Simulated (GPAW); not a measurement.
Set up this calculation in GPAW 26.7.0, as an ASE script.

| Item | Value |
| --- | --- |
| Task | relaxation of cell and atoms |
| Functional | PBEsol |
| Dispersion | D3(BJ)+ATM |
| Potentials or basis | PAW data sets generated in the run's folder for this functional |
| Cutoff | 600 eV |
| Basis | pw |
| k mesh | 11 × 11 × 11 |
| Occupations | fermi-dirac, width 0.05 eV |
| Spin | no spin polarisation |
| Maxiter | 150 |
| Optimizer | BFGS |
| Fmax | 0.02 eV/Å |
| Max steps | 60 |
| Convergence | density=1e-05 forces=0.0001 |

The system is Ag.

```
CELL_PARAMETERS angstrom
0.00000 2.04275 2.04275
2.04275 0.00000 2.04275
2.04275 2.04275 0.00000
ATOMIC_POSITIONS crystal
Ag 0.00000 0.00000 0.00000
```

These files were run (other wordings do the same):

run.py

```python
from ase import Atoms
from ase.calculators.mixing import SumCalculator
from ase.filters import FrechetCellFilter
from ase.io import write
from ase.optimize import BFGS
from dftd3.ase import DFTD3
from gpaw import GPAW, PW, setup_paths

setup_paths.insert(0, '.')

atoms = Atoms(['Ag'],
              cell=[[0.0, 2.04275, 2.04275],
                    [2.04275, 0.0, 2.04275],
                    [2.04275, 2.04275, 0.0]],
              scaled_positions=[[0.0, 0.0, 0.0]],
              pbc=True)

calc = GPAW(mode=PW(600),
            xc='PBEsol',
            kpts={'size': (11, 11, 11), 'gamma': True},
            occupations={'name': 'fermi-dirac', 'width': 0.05},
            nbands=18,
            convergence={'density': 1e-05, 'forces': 0.0001},
            maxiter=150,
            txt='gpaw.txt')
atoms.calc = SumCalculator([calc, DFTD3(damping='d3bj', params_tweaks=dict(method='pbesol', atm=True))])
opt = BFGS(FrechetCellFilter(atoms), trajectory='relax.traj', logfile='-')
done = opt.run(fmax=0.02, steps=60)
calc.write('gs.gpw')
write('result.traj', atoms)
print('Converged:', done)
print('Cell:', atoms.cell.cellpar().round(4))
print('Volume:', round(atoms.get_volume(), 4))
print(atoms.get_scaled_positions().round(5))
```

Potentials or basis: PAW data sets generated in the run's folder for this functional, pw.

Run with:

```console
$ gpaw-setup -f PBEsol Ag
$ OMP_NUM_THREADS=1 python run.py
```

Results of the run:

| Property | Result |
| --- | --- |
| Relaxed volume | 16.07 Å³/atom |
| Relaxed cell | a = 2.833 Å, b = 2.833 Å, c = 2.833 Å, α = 60.00°, β = 60.00°, γ = 60.00° |
| Space group after relaxing (to 0.05 Å) | Fm-3m (No. 225) |
| Energy gained by relaxing | 23.0 meV/atom |
| Ionic steps | 4 |
| Pressure after relaxing | 0.0 GPa |
| Band gap on the k mesh | none (metal or under the smearing width) |
| Dispersion energy per atom | -0.509 eV |

Caveat: the real-space grid changes only in steps as the cell moves; pairwise dispersion overbinds metals, which lowers pressure and volume.

Wall time 38 s on 1 thread of Intel(R) Xeon(R) Platinum 8488C (Sapphire Rapids), with other jobs on the host, peak memory 0.18 GiB.
